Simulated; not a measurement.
Crystal: TaRu.

```
Ta Ru
1.0
     1.65412   -2.34161    0.00000
     1.65412    2.34161    0.00000
     0.00000    0.00000    4.16242
Ta Ru
1 1
Direct
  0.50000 0.50000 0.50000
  0.00000 0.00000 0.00000
```

The cell comes from a database or a generator and needn't be the stable form of this composition.

- Program: an electronic-structure code
- Task: single point
- Functional: PBEsol
- Potentials or basis: all-electron LAPW, scalar-relativistic
- Cutoff: 296 eV (chosen from the basis error)
- Basis error allowed: 0.001 eV/atom
- k mesh: 10 × 10 × 7
- Occupations: fermi-dirac, width 0.05 eV
- Spin: no spin polarisation

On this cell: pressure -8.7 GPa; largest force under 0.003 eV/Å; band gap on the k mesh none (metal or under the smearing width).

The same run follows on a disturbed copy (atoms moved at random, drawn with an rms of 0.05 Å):

```
Ta Ru
1.0
     1.65412   -2.34161    0.00000
     1.65412    2.34161    0.00000
     0.00000    0.00000    4.16242
Ta Ru
1 1
Direct
  0.50828 0.50940 0.49595
  0.01043 0.97788 0.98616
```

**Question.** What does the disturbed cell give?

**Answer.** The energy (extrapolated to zero smearing) moves by +11.9 meV/atom; pressure -8.3 GPa; largest force 0.510 eV/Å; band gap on the k mesh none (metal or under the smearing width).

Forces in eV/Å, atoms in the order of the input:
```
Ta  -0.203 -0.284 -0.372
Ru   0.203  0.284  0.372
```

Stress tensor (GPa, compression positive):
```
-7.38 -0.09  0.22
-0.09 -9.80  0.22
 0.22  0.22 -7.62
```

Of two timed runs behind this (PBEsol single point; inputs of 2 atoms), the shorter took 72 s of wall time and the longer 5.6 min, on one thread of Arm Neoverse V2. Launch command: `dft run input.yaml --threads 1 --pin off --max-ram 3072MiB --backend cpu --events-out ev --progress --plain --runs-dir out`. The hosts were shared with other jobs. The program was a development build.
